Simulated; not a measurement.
**Rh: further runs on the relaxed cell**

Aim: for Rh, see whether it has a gap, which orbitals make up the states near it and how charge is shared and measure the bulk modulus from energies at several volumes.

The COD entry's cell or inner coordinates are ideal or old and differ from later refinements, so a difference from it is no clean test against experiment.

Program: an electronic-structure code. Level of theory: DFT PBE, scalar-relativistic, plane waves, PAW. These are calculated values, not measurements.

2 further runs of the same task are left out: 2 set aside as unsound or not needed.

**What was measured.**

“Thermal equation of state of rhodium characterized by XRD in a resistively heated diamond anvil cell”, 2024, pmc:11535440 quotes, for a bulk crystal of Rh: bulk modulus 264 ± 1 GPa.

The runs below are set against these values where they give the same quantity.

**1. Starting point**

The structure is cubic, space group Fm-3m (No. 225). Conventional cell: a = 3.830 Å, b = 3.830 Å, c = 3.830 Å, α = 90.00°, β = 90.00°, γ = 90.00°. Around Rh (site symmetry m-3m) lie 12 Rh at 2.71 Å.

As a file:

```
Rh
1.0
     0.00000    1.91499    1.91499
     1.91499    0.00000    1.91499
     1.91499    1.91499    0.00000
Rh
1
Cartesian
  0.0000 0.0000 0.0000
```

It is the result of an earlier relaxation at this level (volume 14.05 Å³/atom; gap on the mesh: none (metal)).

**2. Electronic structure at the relaxed geometry**

Contents of input.yaml:

```yaml
crystal:
  lattice:
    - [0.0, 1.9149890286, 1.9149890286]
    - [1.9149890286, 0.0, 1.9149890286]
    - [1.9149890286, 1.9149890286, 0.0]
  atoms:
    - { symbol: Rh, position: [0.0, 0.0, 0.0] }
basis:
  ecutwfc: 420
kpoints:
  mp_grid: { grid: [18, 18, 18] }
  band_path:
    path:
      - [[0.0, 0.0, 0.0], [0.5, 0.0, 0.5], [0.625, 0.25, 0.625]]
      - [[0.375, 0.375, 0.75], [0.0, 0.0, 0.0], [0.5, 0.5, 0.5], [0.5, 0.25, 0.75], [0.5, 0.0, 0.5]]
    npoints: 14
hamiltonian:
  xc: pbe
scf:
  occupations: { method: gaussian, width: 0.1 }
  n_extra_bands: 6
output:
  forces: true
  stress: true
  eigenvalues: true
  populations: true
  dos: { projected: true, de: 0.02, nscf_kmesh: { grid: [27, 27, 27] } }
  bader: true
  write_density: true
  write_potential: true
  elf: true
  volumetric_format: npy
```

Command:

```console
$ dft run input.yaml --threads 1 --pin off --max-ram 2560MiB --backend cpu --events-out ev --progress --plain --runs-dir out
```

Log:

```text
Warning: RAYON_NUM_THREADS=1 ignored (pool sized by the plan → 1); use --threads N
scf.n_extra_bands = 6 over 9 filled bands (N_el = 17.0): the run solves 15 bands
Engine: dft, aarch64-unknown-linux-gnu
Pseudopotentials: kind: paw
Pseudopotential: Rh, paw, valence charge 17, recommended cutoff 420 eV (normal), Rh.paw
Functional definition: PBE
  parameter kappa = 0.804
  parameter beta = 0.06672455060314922
  exchange = pbe_x(kappa = kappa, mu = beta*pi^2/3)
  correlation = pbe_c(beta = beta)
Crystal: 1 atoms, lattice volume = 14.045 Å³
Basis set: ecut = 420 eV, 283 PW (Γ), exchange–correlation on 40×40×40 points (8 copies of the dense FFT grid, shifted against one another)
Bands: 15, of which v1, the nominal top of the filled ones, is band 9 counted from 1 (8 counted from 0)
Symmetry: 48 space group operations
Space group: Fm-3m (ITA 225), of the structure as read, at distance tolerance 2.4e-5 Å
k-points: 195 of 5832
Non-local potential: Rh, projectors of the file, l = 0: 3, l = 1: 2, l = 2: 2, l = 3: 1
PAW form: soft (Blöchl's): semilocal exchange-correlation on the pseudo side does not see the compensation charge
PAW one-centre angular grid: Rh, 590 points (default); XC on 64 Gauss nodes
Initial density: superposition of atomic densities (neutral atoms: chi_scale 0, normalization atom), corrected by the library's trained network
Initial wavefunctions: pseudopotential atomic-orbital guess
Functional: x = pbe(κ = 0.804, μ = 0.2195149727645171), c = pbe(β = 0.06672455060314922)
SCF iter   1: F=—  HF=-6402.892154 eV  |F-HF|=—  |Δ(HF+E_count)|=         —  Δρ=2.66e-3  dr2=2.41e-4  ethr=1.77e-3  ⟨swp⟩=5.2  Hψ=15612  notcnv=0  defer=28
preconditioner: auto → none  [metal: Δε(μ)=0.008 eV  Ē_g=17.847 eV  σ=0.100 eV  W_gap=0.05  n_scr=0 (ndim 8)  ℏωp=29.7 eV  f_vac=0.000  D(μ)=1.43/eV (n_scr^D=14)]
SCF iter   2: F=—  HF=-6402.892151 eV  |F-HF|=—  |Δ(HF+E_count)|=   3.02e-6  Δρ=1.41e-3  dr2=6.78e-5  ethr=1.41e-6  ⟨swp⟩=2.8  Hψ=6226  notcnv=0  defer=66
SCF iter   3: F=—  HF=-6402.892160 eV  |F-HF|=—  |Δ(HF+E_count)|=   9.38e-6  Δρ=6.88e-4  dr2=1.29e-5  ethr=3.99e-7  ⟨swp⟩=2.0  Hψ=3544  notcnv=0  defer=66
SCF iter   4: F=—  HF=-6402.892171 eV  |F-HF|=—  |Δ(HF+E_count)|=   1.03e-5  Δρ=9.50e-5  dr2=8.23e-7  ethr=7.61e-8  ⟨swp⟩=2.5  Hψ=4017  notcnv=0  defer=66
iter 5 did not close the SCF: its close was put off for the readings that it lacked (scf_convergence_deferred on its scf_iter line)
SCF iter   5: F=-6402.892171 eV  HF=-6402.892171 eV  |F-HF|=1.75e-8  |Δ(HF+E_count)|=   6.58e-8  Δρ=2.90e-5  dr2=5.05e-8  ethr=4.84e-9  ⟨swp⟩=2.1  Hψ=3706  notcnv=0  defer=66
SCF iter   6: F=-6402.892171 eV  HF=-6402.892171 eV  |F-HF|=2.06e-10  |Δ(HF+E_count)|=   6.46e-9  Δρ=1.76e-6  dr2=3.04e-10  ethr=2.97e-10  ⟨swp⟩=8.6  Hψ=16875  notcnv=0
SCF 1 converged in 6 iterations: F = -6402.892171 eV  dr2 = 3.04e-10
NSCF: frozen V_eff on 86 k-points
NSCF: frozen V_eff on 560 k-points
SCF converged after 6 iterations
Free energy (F): -6402.892171 eV
Harris-Foulkes:  -6402.892171 eV  (|F-HF|=2.06e-10)
Internal energy: -6402.885011 eV  (E = F + TS)
E sigma→0 (E₀):  -6402.888591 eV
Entropy (-TS):   -0.007160 eV (-7.160 meV/atom)
Fermi energy:    21.790096 eV
--- Per-component energies (eV) ---
  E_band       = -94.228173
  E_kinetic    = 572.781096
  E_local      = -1589.268017  (includes V_loc(G=0)·N_el)
  E_nonlocal   = 354.503674
  E_hartree    = 558.563957
  E_xc         = -221.765257
  E_vxc        = -278.387693  (∫ρ·V_xc dr)
  E_paw        = -3586.839525  (= ΣΔE_a)
  E_vpaw       = -270.986738  (= ΣTr[D̂ρ^β])
  E_aug_tail   = 0.000884  (compensation charges beyond the density's cutoff)
  E_ewald      = -2490.861824
  E_smearing   = -0.007160  (= −TS)
  E_closure    = 0.000000  (closes the sum)
  Σ components = -6402.892171   (vs F -6402.892171, Δ=0.00e0)
--- Forces (eV/Å), atoms counted from 1 ---
  atom   1  Rh    -0.00000000     0.00000000     0.00000000
  max |Σ_I F_I| component: 1.40e-31 eV/Å
--- Stress (GPa, compression-positive) ---
       -0.008289      -0.000000       0.000000
       -0.000000      -0.008289      -0.000000
        0.000000       0.000000      -0.008289
  P = ⅓ Tr σ = -0.0083 GPa (-0.083 kbar)
--- Band table (eV; the first three rows and the last of 195) ---
  k-point 0: bands = ["-57.0355", "-24.5299", "-24.5299", "-24.5299", "13.9782", "18.8025", "18.8025", "18.8025", "20.8188", "20.8188", "37.6074", "42.8292", "42.8292", "42.8292", "48.6302"]
  k-point 1: bands = ["-57.0324", "-24.5511", "-24.5328", "-24.5328", "14.1003", "18.7493", "18.8501", "18.8501", "20.7925", "20.7925", "37.7786", "42.1738", "43.0026", "43.0026", "49.3353"]
  k-point 2: bands = ["-57.0235", "-24.6118", "-24.5411", "-24.5411", "14.4513", "18.6159", "18.9745", "18.9745", "20.7363", "20.7363", "38.2342", "40.7854", "43.5073", "43.5073", "49.7943"]
  k-point 194: bands = ["-56.8986", "-25.0122", "-24.9443", "-24.7872", "16.8706", "17.6759", "18.5678", "20.6897", "22.7363", "30.4940", "31.9666", "32.8395", "34.2419", "46.3959", "47.6625"]
--- Löwdin populations: 1 site ---
  site symbol       q [e]
     0     Rh     16.8970
  spilling = 0.006061 (of n_electrons = 17.000000)
--- Bader charges: 1 site ---
  site symbol  charge [e]  shift [e]
     0     Rh      0.0000     0.0000
  estimated error of the sums over rays = 6.0e-7 e
```

Wall time 9.3 s (1 thread of Arm Neoverse V2, shared host); peak memory 0.31 GiB.

Site by site:

| atom | Löwdin electrons | Bader charge (e) | Bader volume (Å³) |
| --- | --- | --- | --- |
| Rh1 | 16.90 | +0.00 | 14.1 |

bands.tsv at the labelled points (eV, zero at the Fermi level; the bands nearest the Fermi level):

```tsv
point	band 5	band 6	band 7	band 8	band 9	band 10
Γ	-7.81	-2.99	-2.99	-2.99	-0.97	-0.97
X	-6.13	-5.77	0.51	0.94	0.94	3.23
U	-5.34	-4.62	-2.00	-0.68	0.35	7.72
K	-5.34	-4.62	-2.00	-0.68	0.35	7.72
Γ	-7.81	-2.99	-2.99	-2.99	-0.97	-0.97
L	-5.95	-3.06	-3.06	0.54	0.54	0.75
W	-4.87	-3.69	-3.69	-1.17	0.95	9.46
X	-6.13	-5.77	0.51	0.94	0.94	3.23
```

Counts of states by energy window (eV from the Fermi level), total and by projection:

```
from  to  total  Rh 5s  Rh 4d
  -7  -6   0.12   0.10   0.02
  -6  -5   1.40   0.26   1.12
  -5  -4   1.42   0.08   1.32
  -4  -3   1.40   0.06   1.31
  -3  -2   1.90   0.10   1.76
  -2  -1   1.44   0.06   1.35
  -1   0   1.29   0.05   1.22
   0   1   1.51   0.05   1.44
   1   2   0.24   0.09   0.13
   2   3   0.24   0.11   0.09
   3   4   0.25   0.11   0.06
   4   5   0.24   0.10   0.04
   5   6   0.21   0.07   0.02
```

A further 8 or so states lie below the table's range.

The maps below are laid out on this run's own conventional cell (a, b, c = 3.830, 3.830, 3.830 Å).

Density in a lattice plane of the grid's cell (edges 3.83 and 3.83 Å, at 0.000 of the third edge), which holds Rh.

Values in e/Å³, 12 rows by 12 columns:
```
11.13  7.93  3.14  0.65  0.28  0.19  0.18  0.19  0.28  0.65  3.14  7.93
 4.58  3.14  1.21  0.44  0.30  0.28  0.29  0.28  0.30  0.44  1.22  3.14
 0.82  0.65  0.44  0.36  0.44  0.65  0.82  0.65  0.44  0.35  0.44  0.65
 0.29  0.28  0.30  0.44  1.21  3.14  4.58  3.14  1.22  0.44  0.30  0.28
 0.18  0.19  0.28  0.65  3.14  7.93 11.13  7.93  3.14  0.65  0.28  0.19
 0.15  0.18  0.29  0.82  4.58 11.13 15.12 11.13  4.58  0.82  0.29  0.18
 0.18  0.19  0.28  0.65  3.14  7.93 11.13  7.93  3.14  0.65  0.28  0.19
 0.29  0.28  0.30  0.44  1.22  3.14  4.58  3.14  1.21  0.44  0.30  0.28
 0.82  0.65  0.44  0.35  0.44  0.65  0.82  0.65  0.44  0.36  0.44  0.65
 4.58  3.14  1.22  0.44  0.30  0.28  0.29  0.28  0.30  0.44  1.21  3.14
11.13  7.93  3.14  0.65  0.28  0.19  0.18  0.19  0.28  0.65  3.14  7.93
15.12 11.13  4.58  0.82  0.29  0.18  0.15  0.18  0.29  0.82  4.58 11.13
```
Columns run along the first of these edges and rows up along the second, over one cell in 12 and 12 even steps from the bottom left corner. Atoms in the plane (fractional): Rh at (0.00, 0.00), Rh at (0.50, 0.50).

ELF in the same plane.

Ten even steps from '0' (0.18) to '9' (0.77):
```
999874200000000000247899
998753100000000000135789
887531000000000000013578
654210111000000011111245
221101110112221101110112
000011101245654211111000
000000013578887531000000
000000135789998753100000
000000247899999874200000
000000257999999975200000
000000247899999874200000
000000135789998753100000
000000013578887531000000
000011111245654210111000
221101110112221101110112
654211111000000011101245
887531000000000000013578
998753100000000000135789
999874200000000000247899
999975200000000000257999
```
Columns run along the first of these edges and rows up along the second, over one cell in 24 and 20 even steps from the bottom left corner. Atoms in the plane (fractional): Rh at (0.00, 0.00), Rh at (0.50, 0.50).

Both are smooth fields of the valence electrons: close to the nuclei they are not physical.

**3. The cell scaled to 0.97 of its volume**

Contents of input.yaml:

```yaml
crystal:
  lattice:
    - [0.0, 1.8956443825, 1.8956443825]
    - [1.8956443825, 0.0, 1.8956443825]
    - [1.8956443825, 1.8956443825, 0.0]
  atoms:
    - { symbol: Rh, position: [0.0, 0.0, 0.0] }
basis:
  ecutwfc: 420
kpoints:
  mp_grid: { grid: [18, 18, 18] }
hamiltonian:
  xc: pbe
scf:
  occupations: { method: gaussian, width: 0.1 }
output:
  forces: true
  stress: true
  eigenvalues: true
  write_density: true
  write_potential: true
  elf: true
  volumetric_format: npy
```

Command:

```console
$ dft run input.yaml --threads 1 --pin off --max-ram 2560MiB --backend cpu --events-out ev --progress --plain --runs-dir out
```

Log, shortened:

```text
Warning: RAYON_NUM_THREADS=1 ignored (pool sized by the plan → 1); use --threads N
[...]
[... 3 set-up lines as earlier in the session ...]
[...]
Crystal: 1 atoms, lattice volume = 13.624 Å³
Basis set: ecut = 420 eV, 283 PW (Γ), exchange–correlation on 36×36×36 points (8 copies of the dense FFT grid, shifted against one another)
Bands: 13, of which v1, the nominal top of the filled ones, is band 9 counted from 1 (8 counted from 0)
[... 2 set-up lines as earlier in the session ...]
k-points: 195 of 5832
[...]
SCF iter   1: F=—  HF=-6402.881149 eV  |F-HF|=—  |Δ(HF+E_count)|=         —  Δρ=2.78e-3  dr2=2.71e-4  ethr=1.77e-3  ⟨swp⟩=5.0  Hψ=13950  notcnv=0
[...]
SCF iter   6: F=-6402.881388 eV  HF=-6402.881388 eV  |F-HF|=1.23e-10  |Δ(HF+E_count)|=  5.92e-10  Δρ=1.97e-6  dr2=2.32e-10  ethr=1.73e-11  ⟨swp⟩=4.9  Hψ=13407  notcnv=0
[...]
SCF converged after 6 iterations
Free energy (F): -6402.881388 eV
[...]
E sigma→0 (E₀):  -6402.877996 eV
Entropy (-TS):   -0.006783 eV (-6.783 meV/atom)
Fermi energy:    22.662087 eV
[...]
--- Forces (eV/Å), atoms counted from 1 ---
  atom   1  Rh    -0.00000000     0.00000000     0.00000000
[...]
--- Stress (GPa, compression-positive) ---
        8.471826       0.000000       0.000000
        0.000000       8.471826       0.000000
        0.000000      -0.000000       8.471826
  P = ⅓ Tr σ = 8.4718 GPa (84.718 kbar)
--- Band table (eV; the first three rows and the last of 195) ---
  k-point 0: bands = ["-56.2572", "-23.7131", "-23.7131", "-23.7131", "14.6252", "19.5286", "19.5286", "19.5286", "21.6447", "21.6447", "38.4487", "43.8303", "43.8303"]
[...]
```

Wall time 3 s (1 thread of Arm Neoverse V2, shared host); peak memory 0.29 GiB.

Axes a, b and c in the maps are those of this run's conventional cell (a, b, c = 3.791, 3.791, 3.791 Å).

Density in a lattice plane of the grid's cell (edges 3.79 and 3.79 Å, at 0.000 of the third edge), which holds Rh.

Ten even steps from ' ' (0.16 e/Å³) to '@' (15.12 e/Å³):
```
%%%%**==::..                          ..::==**%%
**++==--..                              ..--==++
----::..                                  ..::--
......                                      ....
                                                
                    ..........                  
                  ..::------::..                
                ..--==++**++==--..              
              ..::==**%%%%%%**==::..            
              ..--++##@@@@@@##++--..            
              ..::==**%%%%%%**==::..            
                ..--==++**++==--..              
                  ..::------::..                
                    ..........                  
                                                
......                                      ....
----::..                                  ..::--
**++==--..                              ..--==++
%%%%**==::..                          ..::==**%%
@@@@##++--..                          ..--++##@@
```
Columns run along the first of these edges and rows up along the second, over one cell in 24 and 20 even steps from the bottom left corner. Atoms in the plane (fractional): Rh at (0.00, 0.00), Rh at (0.50, 0.50).

ELF in the same plane.

Ten even steps from '0' (0.18) to '9' (0.77):
```
999874200000000000247899
999753100000000000135799
887531000000000000013578
654210111000000011111245
221101110112221101110112
000011101245654211111000
000000013578887531000000
000000135799999753100000
000000247899999874200000
000000257999999975200000
000000247899999874200000
000000135799999753100000
000000013578887531000000
000011111245654210111000
221101110112221101110112
654211111000000011101245
887531000000000000013578
999753100000000000135799
999874200000000000247899
999975200000000000257999
```
Columns run along the first of these edges and rows up along the second, over one cell in 24 and 20 even steps from the bottom left corner. Atoms in the plane (fractional): Rh at (0.00, 0.00), Rh at (0.50, 0.50).

Both are smooth fields of the valence electrons: close to the nuclei they are not physical.

[end of part 1 of 2]
